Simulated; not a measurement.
**Defect calculation, host Al2O3**

Computed with DFT PBEsol, scalar-relativistic, plane waves, PAW. Run with 420 eV cutoff, 2×2×2 k-mesh, shifted by half a step, Gaussian smearing of 0.01 eV, collinear spin in charge 0 alone.

Host crystal, relaxed:

```xyz
10
Lattice="2.3869 1.3781 4.3383 -2.3869 1.3781 4.3383 0.0000 -2.7562 4.3383" Properties=species:S:1:pos:R:3 pbc="T T T"
Al    0.0000    0.0000    1.9252
Al    0.0000    0.0000    4.5823
Al    0.0000    0.0000    8.4326
Al    0.0000    0.0000   11.0897
O     0.9268    1.3781    7.5920
O    -0.7301    1.4917    5.4229
O     0.7301   -1.4917    7.5920
O    -1.6569    0.1136    7.5920
O     1.6569   -0.1136    5.4229
O    -0.9268   -1.3781    5.4229
```

Supercell of 40 atoms, rows in host cell vectors: -1 1 1; 1 -1 1; 1 1 -1. Atoms relax at the host's cell, keeping the symmetry that the supercell leaves at the site. The cell is small, so energies carry finite-size errors of tenths of an eV. The host's Kohn–Sham gap is 6.03 eV. Atoms are taken from and returned to the elements' standard states. Charged cells are corrected for image charges with the computed static dielectric tensor (mean 10.4) and aligned with the host's potential at far atoms (alignment terms reach 0.09 eV; the program doubts the alignment in some charges, where it is up to 0.01 eV). No band-filling term is added, and the Fermi level counts from the host's valence band top.

The defect is a foreign atom on an O site at (0.944, 0.556, 0.250) of the host cell.

```tsv
charge	E_f at the valence band top (eV)	over the neutral state (eV)	moment (μB)	largest move (Å)	atoms near the site
+1	5.62	0.02	0.00	0.21	2 Al at 1.91 Å, 2 Al at 2.08 Å, 2 O at 2.54 Å
0	5.60	0.00	1.00	0.06	2 Al at 1.88 Å, 2 Al at 2.01 Å, 2 O at 2.59 Å
-1	7.32	1.72	0.00	0.06	2 Al at 1.82 Å, 2 Al at 1.90 Å, 2 O at 2.56 Å, 2 O at 2.66 Å
```

Among the charges computed the stable one is 0 at the valence band top, changing to -1 at 1.72 eV.

Problem. Which element is it? Judge by the nearest distance in charge 0 and covalent radii.
A. I
B. Ba
C. Mg
D. N
E. Cr

Solution. D. The nearest neighbour is Al at 1.88 Å, and the summed covalent radii with Al are 3.36 Å for Ba, 2.60 Å for Cr, 2.60 Å for I, 2.62 Å for Mg, 1.92 Å for N, so N fits best. Bonds can miss such sums by a tenth of an ångström or more.

Run times: 7 of the runs behind this took 0.42 to 35 s of wall time each (median 4.8 s), on 4 threads of Arm Neoverse N1 or Intel Xeon 6975P-C (Granite Rapids), where recorded. Among them: PBEsol single point, 3.5 s; PBEsol relaxation (3 runs), 23 to 35 s each. Launch command of the longest: `dft run input.yaml --threads 4 --pin off --max-ram 10240MiB --backend cpu --events-out ev --progress --plain --runs-dir out`. The times give a sense of scale, and aren't a controlled comparison. Some machines were shared, and the program was a development build.
